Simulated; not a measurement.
**MgSe: the effect of functional**

MgSe:

```
Se Mg
1.0
     4.16441    0.00000    0.00000
    -2.08221    3.60649    0.00000
     0.00000    0.00000    6.72459
Se Mg
2 2
Direct
  0.33333 0.66667 0.37669
  0.66667 0.33333 0.87669
  0.33333 0.66667 0.99831
  0.66667 0.33333 0.49831
```

The cell comes from a database or a generator and needn't be the stable form of this composition.

The cell isn't the ideal one: volume scaled by 0.96.

Alike in all runs:

| Property | Result |
| --- | --- |
| Program | unnamed code |
| Task | single point |
| Potentials or basis | all-electron LAPW, scalar-relativistic |
| Basis error allowed | 0.002 eV/atom |
| k mesh | 7 × 7 × 4 |
| Occupations | fermi-dirac, width 0.05 eV |
| Spin | no spin polarisation |

```csv
functional,cutoff,gap on the mesh (eV),pressure (GPa),largest force (eV/Å)
LDA,213 eV (chosen from the basis error),?,?,?
PBEsol,212 eV (chosen from the basis error),2.69,1.8,0.02
r2SCAN,212 eV (chosen from the basis error),3.56,2.2,0.01
```

Question: What does the run with functional LDA give?

Answer: gap on the mesh 2.57 eV; pressure 0.1 GPa; largest force 0.01 eV/Å.

Wall-clock times with 4 atoms in the input: LDA single point, 14 s; PBEsol single point, 14 s; r2SCAN single point, 16 s. They ran on 2 threads of Arm Neoverse V2. Each time covers all that its run computed. The hosts were shared, so the times are rough. The program was a development build.
